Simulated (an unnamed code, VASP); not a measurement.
# Two plane-wave programs on AlHO2

```
CELL_PARAMETERS angstrom
9.42530 0.00000 0.00000
0.00000 2.84520 0.00000
0.00000 0.00000 4.40070
ATOMIC_POSITIONS crystal
Al 0.85544 0.75000 0.04476
Al 0.14456 0.25000 0.95524
Al 0.64456 0.25000 0.54476
Al 0.35544 0.75000 0.45524
H 0.08760 0.75000 0.40950
H 0.91240 0.25000 0.59050
H 0.41240 0.25000 0.90950
H 0.58760 0.75000 0.09050
O 0.19882 0.75000 0.71228
O 0.80118 0.25000 0.28772
O 0.30118 0.25000 0.21228
O 0.69882 0.75000 0.78772
O 0.05350 0.75000 0.19698
O 0.94650 0.25000 0.80302
O 0.44650 0.25000 0.69698
O 0.55350 0.75000 0.30302
```

Alike in both runs: task electric field gradients; functional PBE; k mesh 3 × 8 × 5; occupations fermi-dirac, width 0.02 eV; no spin polarisation.

```csv
,VASP,unnamed code
version,VASP 6.6.1,unnamed code
potentials or method,"VASP PAW PBE potentials, release 64 (Al, H, O)","plane-wave PAW, scalar-relativistic"
plane-wave cutoff (eV),520,420
valence electrons in the cell,64,64
```

```tsv
	VASP	unnamed code	unnamed code less VASP
gap on the k mesh at the Fermi level (eV)	5.74	5.75	+0.004
pressure (GPa)	6.7	6.8	+0.16
largest component of the traceless stress (GPa)	1.73	1.39	-0.341
rms of the force components (eV/Å)	0.230	0.199	-0.0313
Vzz of the field gradient on the site that differs most (V/Å²)	82.2	84.5	+2.31
```

Atom by atom the forces differ by 0.033 eV/Å (rms over components).

Caveats: an odd mesh through Γ misses points on the zone boundary, where band edges often lie. Expect the measured gap to be larger: semilocal functionals such as PBE lack the derivative discontinuity.

Run times:

- unnamed code: 13 s of wall time on 1 thread of an Arm Neoverse V2, started by `dft run input.yaml --threads 1 --pin off --max-ram 2560MiB --backend cpu --events-out ev --progress --plain --runs-dir out`.

Each run was timed once on a host shared with other jobs, which can slow it. A time includes anything else that the run computed. The unnamed code was a development build.
